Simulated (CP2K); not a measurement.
CaF2, 6 atoms in the cell. It takes space group Pmc2_1 (No. 26, orthorhombic). The conventional cell has a = 3.533 Å, b = 4.167 Å, c = 5.978 Å, α = 90.00°, β = 90.00°, γ = 90.00°. Around Ca (site symmetry m) lie 7 F at 2.22 to 2.44 Å. F (site symmetry m) has 4 Ca at 2.42 to 2.44 Å and 2 F at 2.71 Å as nearest neighbours. F (site symmetry m) is surrounded by 3 Ca at 2.22 to 2.31 Å. The cell comes from a database or a generator and needn't be the stable form of this composition.

```yaml
Program: CP2K 2026.2
Task: band structure
Functional: r2SCAN
Potentials_or_basis: POTENTIAL_UZH Ca GTH-SCAN-q10, F GTH-SCAN-q7; TZVP-MOLOPT-SCAN-GTH basis
Density_cutoff: 14966 eV
k_mesh: 8 × 7 × 5
Occupations: fermi-dirac, width 0.0259 eV
Spin: no spin polarisation
SCF_solver: diagonalisation with k points
Quickstep_method: GPW
EPS_DEFAULT: 1.0E-9
EPS_SCF: 1.0E-6
MAX_SCF: 100
SCF_GUESS: ATOMIC
k_points_reduced_by_the_point_group: yes
Mesh_centred_on_Gamma: yes
CHOLESKY: OFF
EPS_EIGVAL: 1.0E-7
MIXING_METHOD: BROYDEN_MIXING
MIXING_ALPHA: 0.4
NBUFFER: 8
NGRIDS: 5
Basis_sets: Ca TZVP-MOLOPT-SCAN-GTH-q10, F TZVP-MOLOPT-SCAN-GTH-q7
Potentials: Ca GTH-SCAN-q10 of POTENTIAL_UZH, F GTH-SCAN-q7 of POTENTIAL_UZH
ADDED_MOS: "[18]"
Points_a_segment_of_the_path_NPOINTS: 8
Bands_added_on_the_path: 6
MPI_ranks: 4
REL_CUTOFF_Ry: 60 Ry
MIXING_BETA_1/bohr: 1.5 1/bohr
CUTOFF_of_the_grids: 1100 Ry
```

Potentials or basis: POTENTIAL_UZH Ca GTH-SCAN-q10, F GTH-SCAN-q7; TZVP-MOLOPT-SCAN-GTH basis.

The run is started by

```sh
$ OMP_NUM_THREADS=1 mpirun -n 4 cp2k.psmp -i caf2_bands.inp -o caf2_bands.out
```

Hardware: 4 MPI ranks on Arm Neoverse V2 (shared host).

Estimate the wall time of this run.

It took 23 s on 4 MPI ranks on Arm Neoverse V2, on a shared host. Counts: scf iterations 17, k points 60, basis 98, bands 42, force evaluations 1.
